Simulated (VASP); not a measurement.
Here is a VASP 6.6.1 calculation.

INCAR

```
PREC = Accurate ; ENCUT = 500
EDIFF = 1E-7 ; ISMEAR = -1
SIGMA = 0.02 ; LREAL = F
LASPH = T ; NELM = 60
ALGO = Normal ; ISIF = 2
LWAVE = F ; LCHARG = F
LNONCOLLINEAR = T ; MAGMOM = 0 0 0 0 0 0
LORBIT = 11 ; LSORBIT = T
GGA_COMPAT = F ; METAGGA = SCAN
LMIXTAU = T ; LUSE_VDW = T
IVDW_NL = 2 ; BPARAM = 15.7
CPARAM = 0.0093 ; NBANDS = 22
```

Contents of KPOINTS:

```
Automatic mesh
0
Gamma
  5 5 5
```

POSCAR

```
TlCl
1.0
    3.8844531542      0.0000000000      0.0000000000
    0.0000000000      3.8844531542      0.0000000000
    0.0000000000      0.0000000000      3.8844531542
Tl Cl
1 1
Cartesian
    0.0000000000      0.0000000000      0.0000000000
    1.9422265771      1.9422265771      1.9422265771
```

The input KPOINTS_OPT:

```
path GXMGRX,MR
10
line-mode
reciprocal
 0.0000000000  0.0000000000  0.0000000000  G
 0.0000000000  0.5000000000  0.0000000000  X

 0.0000000000  0.5000000000  0.0000000000  X
 0.5000000000  0.5000000000  0.0000000000  M

 0.5000000000  0.5000000000  0.0000000000  M
 0.0000000000  0.0000000000  0.0000000000  G

 0.0000000000  0.0000000000  0.0000000000  G
 0.5000000000  0.5000000000  0.5000000000  R

 0.5000000000  0.5000000000  0.5000000000  R
 0.0000000000  0.5000000000  0.0000000000  X

 0.5000000000  0.5000000000  0.0000000000  M
 0.5000000000  0.5000000000  0.5000000000  R
```

Potentials or basis: VASP PAW PBE potentials, release 54 (Tl, Cl).

Run with:

```sh
$ cat potpaw_PBE.54/Tl/POTCAR potpaw_PBE.54/Cl/POTCAR > POTCAR
$ mpirun -np 1 vasp_ncl > vasp.out
```

**Question.** Predict the net moment.

**Answer.** 0.00 μB per cell.

**Question.** Estimate the pressure.

**Answer.** -2.6 GPa.

Moments on the atoms (μB; x, y, z):
```
Tl  0.00 0.00 0.00
Cl  0.00 0.00 0.00
```

Caveat: the PAW data sets were made with another functional, which shifts forces and pressure a little.

Run time: the VASP run behind this (2 atoms in its input) needed 4.4 min on one MPI rank of Intel Xeon 6975P-C (Granite Rapids). The host was shared with other jobs, which can slow a run.
